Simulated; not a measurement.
**Gradients around a point defect in CsPbBr3 with Al replacing Pb**

Defect: Al replacing Pb, cell charge +1, 20 atoms; a supercell of CsPbBr3 (cubic perovskite type, Pm-3m) built from a COD entry, with all atoms left at the host's positions.

Space group Im-3m (No. 229); a = 11.7400 Å.

```csv
site,Wyckoff,site symmetry,x,y,z
Cs,8c,.-3m,0.2500,0.2500,0.2500
Al,2a,m-3m,0.5000,0.5000,0.5000
Pb,6b,4/mm.m,0.5000,0.5000,0.0000
Br9,12e,4m.m,0.2500,0.5000,0.5000
Br10,12d,-4m.2,0.7500,0.0000,0.5000
```

One atom of each set is listed; the run and its k-mesh use a cell of 20 atoms with edges of 10.17, 10.17, 10.17 Å.

Level of theory: DFT, PBE, plane waves and PAW, scalar-relativistic, 420 eV cutoff, Γ-centred 2×2×2 k-points, Fermi–Dirac smearing 0.01 eV, cell charge +1.

V_zz is the principal component of the electric field gradient with the largest magnitude, η = (V_xx − V_yy)/V_zz and C_Q = eQV_zz/h.

Moments used: Q(27Al) = 146.6 mb; Q(79Br) = 308.7 mb; Q(133Cs) = -3.430 mb. A dash for C_Q marks nuclei without such a moment.

The last gradient column comes from a run on the pure host: its own cell of 5 atoms at the same lattice, PBE, 6×6×6 k-points, atoms as given. Small differences can come from the two k-meshes.

Task: List the sites by distance from the defect with their parameters.

Result: The run is not spin-polarised.

| site | atoms alike | distance (Å) | V_zz (10²¹ V/m²) | η | C_Q (MHz) | V_zz (η) in the pure host |
| --- | --- | --- | --- | --- | --- | --- |
| Al | 1 | 0.00 | 0.00 | – | 0 | Pb 0.00 |
| Br9 | 6 | 2.94 | 40.9 | 0.00 | 305 | 20.4 (0.00) |
| Cs | 4 | 5.08 | 0.52 | 0.00 | -0.043 | 0.00 |
| Pb | 3 | 5.87 | 11.46 | 0.00 | – | 0.00 |
| Br10 | 6 | 6.56 | 21.7 | 0.00 | 162 | 20.4 (0.00) |

Against the pure host, among the host's own atoms, the gradient tensor moves most on Br9 at 2.94 Å, by 20.5 along its most changed direction (V_zz from 20.4 to 40.9); on Br10, the farthest listed (6.56 Å), it moves by 1.34.

The impurity has 6 Br at 2.93–2.94 Å.

The defect repeats with the cell of 20 atoms, so it feels its images. Cs, Pb and Br10 lie about as near to a second image as to the first, so V_zz and η there (zeros too) aren't those beside a lone defect. The gap on the mesh is only 0.22 eV, so the electronic state itself may be unsound. This high-symmetry form of CsPbBr3 is unstable when cold, to tilts of the octahedra. The symmetry of the cell holds that distortion back, wholly or in part, and it would change the field gradients, the more the larger the distortion. A uniform background compensates the cell's charge. Spin–orbit coupling is left out, which by the program's warning shifts gradients at and beside heavy atoms such as Pb by some per cent, and by up to a factor of two. With a gap of 0.2 eV on this mesh, small gradients can still move by 0.1 × 10²¹ V/m² or more as the k-mesh gets denser. The neighbours have not yet relaxed around the defect (largest force 1.4 eV/Å), and relaxing can change the values around it severalfold.

Hardware: 1 thread of Arm Neoverse V1 (aarch64; 8 cores open to the job, memory cap 2.5 GiB, no GPU), a shared host with a load of 0.4 a core. Wall time 32 s, CPU time 32 s, peak memory 1.2 GiB.
